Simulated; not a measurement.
**Clamped-ion strain scan in InO**

The calculation used DFT LDA, scalar-relativistic, plane waves, PAW. Settings: plane waves to 420 eV, k-mesh 12×12×2 (Γ-centred), Gaussian smearing 0.03 eV. No spin polarisation. Energies are free energies at this smearing, counted from the undisturbed cell; pressure is positive in compression.

The starting cell (as given, not relaxed at this level; it stands at -3.1 GPa, and it needn't be the usual structure):

```yaml
crystal:
  lattice:
    - [3.45361, 0.00000, 0.00000]
    - [-1.72681, 2.99092, 0.00000]
    - [0.00000, 0.00000, 15.87710]
  atoms:
    - { symbol: In, position: [0.66667, 0.33333, 0.59002] }
    - { symbol: In, position: [0.66667, 0.33333, 0.40998] }
    - { symbol: O, position: [0.00000, 0.00000, 0.63987] }
    - { symbol: O, position: [0.00000, 0.00000, 0.36013] }
```

The cell holds layers and no dispersion correction was added, so their binding is poorly described.

The cell is strained by ε times the Voigt pattern (0, 0, 0, 0, 1, 0) (xx, yy, zz, yz, xz, xy; engineering shear) with fractional coordinates fixed.

```
      ε  ΔE (meV/atom)
-0.1500           44.6
-0.0750           11.2
 0.0000            0.0
 0.0187            0.7
 0.0375            2.8
 0.0562            6.3
 0.0937           17.4
 0.1125           25.1
 0.1312           34.1
```

Q: Predict the stress summed along the pattern (GPa, tension positive) at each point.

A:
| ε | stress summed along the pattern (GPa, tension positive) |
| --- | --- |
| -0.1500 | -2.49 |
| -0.0750 | -1.27 |
| 0.0000 | 0.00 |
| 0.0187 | 0.32 |
| 0.0375 | 0.64 |
| 0.0562 | 0.95 |
| 0.0937 | 1.58 |
| 0.1125 | 1.88 |
| 0.1312 | 2.19 |

Cost: 9 runs of about 3.9 core-minutes in all, on Intel Xeon Processor @ 2.70GHz (shared hosts).